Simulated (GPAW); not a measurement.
Set up this calculation in GPAW 26.7.0, as an ASE script.

| Item | Value |
| --- | --- |
| Task | hyperfine couplings |
| Functional | LDA |
| Potentials or basis | the program's PAW data sets (release 1.2.1) made for this functional |
| Cutoff | 600 eV |
| Basis | pw |
| k mesh | 9 × 9 × 9 |
| Occupations | fermi-dirac, width 0.05 eV |
| Spin | collinear spin, ferromagnetic start |
| Starting moments | [0.0, 1.0] μB |
| Maxiter | 150 |

The structure of ZnNi lies in ZnNi.cif:

```cif
data_ZnNi
_cell_length_a 2.90830000
_cell_length_b 2.90830000
_cell_length_c 2.90830000
_cell_angle_alpha 90.00000000
_cell_angle_beta 90.00000000
_cell_angle_gamma 90.00000000
_space_group_name_H-M_alt 'Pm-3m'
_space_group_name_Hall '-P 4 2 3'
_space_group_IT_number 221
loop_
_space_group_symop_operation_xyz
'x,y,z'
'-x,-y,-z'
'-y,x,z'
'y,-x,-z'
'-x,-y,z'
'x,y,-z'
'y,-x,z'
'-y,x,-z'
'x,-y,-z'
'-x,y,z'
'-y,-x,-z'
'y,x,z'
'-x,y,-z'
'x,-y,z'
'y,x,-z'
'-y,-x,z'
'z,x,y'
'-z,-x,-y'
'z,-y,x'
'-z,y,-x'
'z,-x,-y'
'-z,x,y'
'z,y,-x'
'-z,-y,x'
'-z,x,-y'
'z,-x,y'
'-z,-y,-x'
'z,y,x'
'-z,-x,y'
'z,x,-y'
'-z,y,x'
'z,-y,-x'
'y,z,x'
'-y,-z,-x'
'x,z,-y'
'-x,-z,y'
'-y,z,-x'
'y,-z,x'
'-x,z,y'
'x,-z,-y'
'-y,-z,x'
'y,z,-x'
'-x,-z,-y'
'x,z,y'
'y,-z,-x'
'-y,z,x'
'x,-z,y'
'-x,z,-y'
loop_
_atom_site_label
_atom_site_type_symbol
_atom_site_symmetry_multiplicity
_atom_site_Wyckoff_symbol
_atom_site_fract_x
_atom_site_fract_y
_atom_site_fract_z
_atom_site_occupancy
Zn1 Zn 1 b 0.5000000000 0.5000000000 0.5000000000 1
Ni1 Ni 1 a 0.0000000000 0.0000000000 0.0000000000 1
```

One way to write it, as run:

run.py

```python
import numpy as np
from ase.dft.bandgap import bandgap
from ase.io import read, write
from ase.units import Bohr, GPa
from gpaw import GPAW, PW
from gpaw.elf import elf_from_dft_calculation
from gpaw.hyperfine import hyperfine_parameters

atoms = read('ZnNi.cif')
atoms.set_initial_magnetic_moments([0.0, 1.0])

calc = GPAW(mode=PW(600),
            xc='LDA',
            kpts={'size': (9, 9, 9), 'gamma': True},
            occupations={'name': 'fermi-dirac', 'width': 0.05},
            nbands=25,
            convergence={'density': 1e-05, 'energy': 1e-05},
            maxiter=150,
            txt='gpaw.txt')
atoms.calc = calc
energy = atoms.get_potential_energy()
forces = atoms.get_forces()
stress = atoms.get_stress()
calc.write('gs.gpw')
write('result.traj', atoms)
print(f'Energy: {energy:.6f} eV')
print('Forces (eV/A):')
print(forces.round(4))
print('Stress (GPa):', (stress / GPa).round(3))
print('Moments:', calc.get_magnetic_moments().round(3))
print('Fermi level:', round(calc.get_fermi_level(), 4), 'eV')
print(f'Gap: {bandgap(calc)[0]:.4f} eV, direct: {bandgap(calc, direct=True)[0]:.4f} eV')

mu_N = 3.15245125e-8  # eV/T
for core in (True, False):
    A = hyperfine_parameters(calc, exclude_core=not core)
    for a, A_vv in zip(atoms, A):
        iso = np.trace(A_vv) / 3
        dip = np.linalg.eigvalsh(A_vv - iso * np.eye(3))
        print('with core' if core else 'valence', a.symbol, f'contact field {iso / (2 * mu_N):.3f} T, dipolar',
              *(dip / (2 * mu_N)).round(3), 'T')

# fields on the real-space grid
write('density.cube', atoms, data=calc.get_pseudo_density() * Bohr**3)
write('potential.cube', atoms, data=calc.get_electrostatic_potential())
write('spin.cube', atoms, data=(calc.get_pseudo_density(spin=0) - calc.get_pseudo_density(spin=1)) * Bohr**3)
write('elf.cube', atoms, data=elf_from_dft_calculation(calc).data)
```

Potentials or basis: the program's PAW data sets (release 1.2.1) made for this functional, pw.

Launch:

```console
$ OMP_NUM_THREADS=1 python run.py
```

It gave:

- Pressure: -15.6 GPa
- Band gap on the k mesh: none (metal or under the smearing width)
- Net moment: 0.00 μB per cell

Caveat: the dipolar part lacks the spin inside other atoms' spheres; the stock nickel data set gives pressures a few GPa off other programs; so large a pressure means that the cell lies far from this level's equilibrium, or that cutoff or potentials fall short.

Run time: 19 s on 1 thread of AMD EPYC 9B45 (Zen 5), with other jobs on the host, peak memory 0.17 GiB.
